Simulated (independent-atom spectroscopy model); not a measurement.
Line intensities are computed for a thin foil, without absorption or detector efficiency. Only a fixed set of main lines is modelled (Kα, Kβ; from Sc Lℓ, Lη, Lα, Lβ1-4,6,15, Lγ1-3; from Gd Mα and Mβ, which are rough), and Siegbahn partners within 80 eV are merged at their weighted mean. Lines under 0.5 % are left out. Conditions: 100 keV beam, spectrum up to 40 keV.

Q: Every element of the compound shows at least one peak. Which elements are present, and in what ratio?

```tsv
energy (keV)	relative intensity
2.050	79.2
2.127	36.8
2.905	3.7
3.112	1.1
3.286	100.0
3.487	39.1
3.559	10.1
3.608	0.74
3.714	11.0
3.922	4.4
4.160	1.9
8.266	2.2
9.362	4.5
9.443	39.3
10.840	0.53
10.854	2.0
11.071	15.7
11.235	2.4
11.248	8.1
12.942	3.1
13.273	0.51
13.361	0.64
24.002	7.4
24.210	14.0
27.263	3.9
27.862	0.71
```

In this model the signal per atom, relative to the largest, is 1.00 for the peak at 2.050, 0.632 for the peak at 3.286.

A: In₂Pt. Assignments: 2.050 Pt Mα1,2, 2.127 Pt Mβ, 2.905 In Lℓ, 3.112 In Lη, 3.286 In Lα1,2, 3.487 In Lβ1, 3.559 In Lβ3,4, 3.608 In Lβ6, 3.714 In Lβ2,15, 3.922 In Lγ1, 4.160 In Lγ2,3, 8.266 Pt Lℓ, 9.362 Pt Lα2, 9.443 Pt Lα1, 10.840 Pt Lβ6, 10.854 Pt Lβ4, 11.071 Pt Lβ1, 11.235 Pt Lβ3, 11.248 Pt Lβ2,15, 12.942 Pt Lγ1, 13.273 Pt Lγ2, 13.361 Pt Lγ3, 24.002 In Kα2, 24.210 In Kα1, 27.263 In Kβ1,3, 27.862 In Kβ2. Intensity over signal per atom gives Pt 79.2/1.00 ≈ 79, In 100.0/0.632 ≈ 160, in the ratio 1 : 2.
